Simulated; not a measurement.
## Two inputs for VO2

Cell: a structure deposited in the COD, atoms as given.

Space group P2_1/c (No. 14); a = 5.3489, b = 4.5170, c = 5.3750 Å, β = 115.24°.

```csv
site,Wyckoff,site symmetry,x,y,z
V,4e,1,0.2420,0.0250,0.2170
O5,4e,1,0.1000,0.7900,0.9000
O9,4e,1,0.3900,0.3100,0.1000
```

One atom of each set is listed.

Reference run. Computed with an electronic-structure code: DFT, PBE, plane waves and PAW, scalar-relativistic, collinear spin, 420 eV cutoff, Γ-centred 8×8×8 k-points, Fermi–Dirac smearing 0.05 eV. Start moments as typed (μB): 1 on each V, none on the rest.

(1) The input is changed as follows: `scf.mixing.preconditioner`: not typed → none; `basis.ecutwfc`: not typed → 58.8 Ry; `scf.occupations.width`: 0.05 → not typed; `scf.occupations.method`: fermi_dirac → tetrahedron_uncorrected. What happens to V_zz (10²¹ V/m²) and η?

Results:

(1) 

```json
{"site": "V", "V_zz reference": "1.13", "η reference": "0.83", "V_zz changed": "1.18", "η changed": "0.77"}
{"site": "O5", "V_zz reference": "-3.62", "η reference": "0.32", "V_zz changed": "-3.64", "η changed": "0.32"}
{"site": "O9", "V_zz reference": "-2.77", "η reference": "0.35", "V_zz changed": "-2.80", "η changed": "0.35"}
```

The largest change of V_zz is on V, from 1.13 to 1.18. In per cent, |V_zz| changes by 0 to +1 on O (all sites that start above 2). SCF iterations: 13 and 15. New warnings: band table not solved further.

On the reference run: The calculated pressure of 7 GPa (PBE) comes partly from the unrelaxed atoms: it is 3.5 GPa once they are relaxed in the same cell. The largest force is 1.1 eV/Å, so the atoms aren't at the calculated equilibrium and relaxing them would move these values. The run finds no gap above 0.1 eV (a metal, or nearly one), so the gradients can move by 10 % or more with the k-mesh. Semilocal functionals can leave a metal where correlation in the d or f shell opens a gap in the real compound, and that would change the values at and beside V. All moments are parallel here, as the start or the cell imposes; many such compounds order antiparallel, where fields and spin densities carried over to other atoms largely cancel. The magnetic order is the one that the run reached from its start moments, not necessarily the measured one (the real compound may not order at all).

Cost: 3 timed runs behind this (inputs of 12 atoms) needed 52 s to 5.3 min of wall time each, on 4 threads of AMD EPYC 7B13 (Zen 3). Launch command: `dft run input.yaml --threads 4 --pin off --max-ram 8192MiB --backend cpu --events-out ev --progress --plain --runs-dir out`. The hosts were shared, so the times are rough. The program was a development build.
